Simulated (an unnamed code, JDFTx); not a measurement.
This is a calculation of SiTe2 for JDFTx 1.7.0 (patched build). Atoms were shifted at random by some hundredths of an Å from the given cell, which wasn't relaxed again for these runs. The cell comes from a database or a generator and needn't be the stable form of this composition.

SiTe2.in

```
lattice \
    7.1818481484    -3.5909240741     0.0000000000 \
    0.0000000000     6.2196629426     0.0000000000 \
    0.0000000000     0.0000000000    13.3775345086
coords-type Lattice
ion Te     0.6856690000     0.3446050000     0.2295410000 1
ion Te     0.3173730000     0.6601390000     0.7723520000 1
ion Si     0.0031700000     0.0046700000    -0.0004470000 1

ion-species pseudo/Te.upf
ion-species pseudo/Si.upf
elec-cutoff 40 320
elec-ex-corr gga-PBEsol
kpoint-folding 8 8 4
elec-smearing Fermi 0.0018374661
elec-n-bands 25
electronic-SCF nIterations 100 energyDiffThreshold 1e-09
electronic-minimize nIterations 30 energyDiffThreshold 1e-7
converge-empty-states yes
forces-output-coords Cartesian

dump-name run.$VAR
dump End Ecomponents EigStats BandEigs Kpoints Forces Stress
```

Potentials or basis: PseudoDojo-SR-PBEsol-0.4.1-standard with smoothed tails.

Run with:

```bash
$ jdftx -c 1 -i SiTe2.in -o SiTe2.out
```

**Question.** Translate it to the unnamed code. Potentials or basis there: all-electron LAPW, scalar-relativistic.

**Answer.** As run (cutoffs and basis follow the program's own potentials, and thresholds, step limits or extra output files can differ):

Contents of input.yaml:

```yaml
crystal:
  lattice:
    - [3.8004703723, 0.0, 0.0]
    - [-1.9002351861, 3.2913038887, 0.0]
    - [0.0, 0.0, 7.0790864]
  atoms:
    - { symbol: Te, position: [0.685669, 0.344605, 0.229541] }
    - { symbol: Te, position: [0.317373, 0.660139, 0.772352] }
    - { symbol: Si, position: [0.00317, 0.00467, -0.000447] }
kpoints:
  mp_grid: { grid: [8, 8, 4] }
scf:
  occupations: { method: fermi_dirac, width: 0.05 }
hamiltonian:
  xc: pbesol
  pseudopotentials: { kind: all_electron, lapw: { basis_error: 0.001 } }
output:
  forces: true
  stress: true
  eigenvalues: true
  populations: true
```

Potentials or basis: all-electron LAPW, scalar-relativistic.

The run is started by

```bash
$ dft run input.yaml --threads 2 --pin off --max-ram 8192MiB --backend cpu --events-out ev --progress --plain --runs-dir out
```

Both were run:

|  | JDFTx | unnamed code |
| --- | --- | --- |
| Pressure | -1.7 GPa | -1.9 GPa |
| Largest force | 0.202 eV/Å | 0.198 eV/Å |

Where the unnamed code's input types no cutoff or centring, it takes its own default and a Γ-centred mesh.

Pressure is positive in compression.

Wall time of the runs with 3 atoms in the input: PBEsol single point in the unnamed code, 47 s on 2 threads of Arm Neoverse V2. The hosts were shared with other jobs. The unnamed code was a development build.
